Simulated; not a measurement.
Crystal: Bi.

```
Bi
1.0
     2.26750    1.30914    3.93800
    -2.26750    1.30914    3.93800
     0.00000   -2.61828    3.93800
Bi
2
Direct
  0.76600 0.76600 0.76600
  0.23400 0.23400 0.23400
```

Base run:

* Program: an electronic-structure code
* Functional: PBEsol
* Potentials or basis: all-electron LAPW, scalar-relativistic
* Cutoff: 214 eV
* Density cutoff: 857 eV
* Basis error allowed: 0.001 eV/atom
* k mesh: 7 × 7 × 7
* Occupations: gaussian, width 0.02 eV
* Spin: no spin polarisation

Its results: band gap on the k mesh 0.26 eV, indirect (least direct gap 0.52 eV); pressure -0.3 GPa; largest force 0.129 eV/Å.

**Question.** After a change of settings the same cell gave: band gap on the k mesh 0.27 eV, indirect (least direct gap 0.52 eV); pressure -1.6 GPa; largest force 0.047 eV/Å. Which change was it?
A. functional from PBEsol to PBE; occupations from gaussian, width 0.02 eV to gaussian, width 0.1 eV
B. functional from PBEsol to LDA
C. functional from PBEsol to r2SCAN; occupations from gaussian, width 0.02 eV to fermi-dirac, width 0.05 eV

**Answer.** B.

LDA binds more tightly than PBEsol, so the same cell stands under less pressure.

Caveats: spin-orbit coupling is left out, which as a rule narrows the gap of such compounds by several tenths of an eV; an odd mesh through Γ misses points on the zone boundary, where band edges often lie.

Not every run made on this cell is shown here.

Wall time of the runs with 2 atoms in the input: LDA single point, 20 s; PBEsol single point, 20 s; PBE single point, 20 s; LDA band structure, 29 s; PBEsol band structure (4 runs), 13 to 32 s each; PBE band structure, 29 s; r2SCAN band structure, 32 s. They ran on one thread of various Arm Neoverse and Intel Xeon processors. Each time covers all that its run computed. The hosts were shared with other jobs. The program was a development build.
